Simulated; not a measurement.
What sets the Ni vacancy content of Zn3Ni

Level of theory: DFT PBEsol, scalar-relativistic, plane waves, PAW.

Settings: cutoff 420 eV, Γ-centred mesh 6×6×6 on the computed 19-atom cell, Gaussian smearing of 0.10 eV; no spin polarisation.

The ordered crystal (I4/mmm, 12.43 Å³/atom, no gap on the mesh), relaxed at this level:

```cif
data_structure
_symmetry_space_group_name_H-M 'P 1'
_symmetry_Int_Tables_number 1
_cell_length_a 4.6084
_cell_length_b 4.6084
_cell_length_c 4.6084
_cell_angle_alpha 134.047
_cell_angle_beta 134.047
_cell_angle_gamma 67.015
_cell_volume 49.74
loop_
_atom_site_label
_atom_site_type_symbol
_atom_site_fract_x
_atom_site_fract_y
_atom_site_fract_z
_atom_site_occupancy
Zn1 Zn 0.75000 0.25000 0.50000 1
Zn2 Zn 0.25000 0.75000 0.50000 1
Zn3 Zn 0.50000 0.50000 0.00000 1
Ni1 Ni 0.00000 0.00000 0.00000 1
```

The crystal stands on its own mesh of 16×16×16. The changed cells were relaxed on coarser meshes and computed once more on meshes like the one named, which can leave forces up to 0.25 eV/Å.

The crystal forms from the elements' standard states with -0.183 eV/atom, or -0.73 eV per Ni. From a supercell of 20 atoms neutral Ni atoms were removed at random and the cells relaxed:

```csv
Ni removed,"energy a vacancy, Ni-rich (eV)",volume / perfect,gap on mesh (eV)
1,1.14,0.997,0.00
2,1.06,0.993,0.00
```

Task: Over what range can the formation energy of the neutral Ni vacancy move?

Result: With k vacancies in the cell, E_v = [E(defect cell) − E(perfect cell)]/k + μ(Ni). With μ counted from the standard state, the compound is stable against the two elements for -0.73 eV ≤ Δμ ≤ 0, so for the most dilute cell E_v runs from 1.14 eV (Ni-rich) to 1.14 − 0.73 = 0.41 eV (Zn-rich). At 1000 K the site fraction 1/[1 + exp(E_v/k_BT)] spans 2e-6 to 9e-3. Other phases of the two elements can narrow the range. Vacancies of Zn, antisites and interstitials weren't computed and can be far cheaper. Even the most dilute cell lacks 20.0 % of its Ni, far from an isolated defect.

With 2 vacancies the cost is 1.06 eV each against 1.14 eV: in these draws vacancies change each other's cost by 0.15 eV each at most.

Spin polarisation was left out, and a magnetic state may lie lower.

Cost: 5 runs of about 79 core-minutes in all (earlier runs that led there not counted), on Arm Neoverse V1 (shared hosts).